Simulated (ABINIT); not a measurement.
**ZrO2 in ABINIT: the effect of functional**

Crystal: ZrO2.

```
CELL_PARAMETERS angstrom
0.00000 2.54507 2.54507
2.54507 0.00000 2.54507
2.54507 2.54507 0.00000
ATOMIC_POSITIONS crystal
Zr 0.00000 0.00000 0.00000
O 0.75000 0.75000 0.75000
O 0.25000 0.25000 0.25000
```

Measurements of this composition are mostly on another form, of space group No. 14.

Alike in all runs:

- Program: ABINIT 10.8.3 (patched build)
- Task: band structure
- k mesh: 9 × 9 × 9
- Occupations: fermi-dirac, width 0.05 eV
- Spin: no spin polarisation

```tsv
functional	potentials or basis	cutoff	gap on the mesh (eV)	pressure (GPa)
LDA	JTH PAW LDA v2.0	626 eV	?	?
PBEsol	JTH PAW PBE v2.0	626 eV	3.33	-4.3
r2SCAN	JTH PAW PBE v2.0	762 eV	3.93	-1.2
```

**Question.** What does the run with functional LDA give?

**Answer.** gap on the mesh 3.29 eV; pressure -10.1 GPa.

Caveats: the PAW data sets were made with another functional, which shifts forces and pressure a little (some runs).

A k mesh can miss the band edges.

Runs at the PBE level aren't shown here.

Wall time of the runs with 3 atoms in the input: LDA band structure, 48 s; PBEsol band structure, 55 s; r2SCAN band structure, 4.7 min. They ran on one thread of Arm Neoverse V2. Launch command: `abinit run.abi > log 2>&1`. Each time covers all that its run computed. The hosts were shared, so the times are rough.
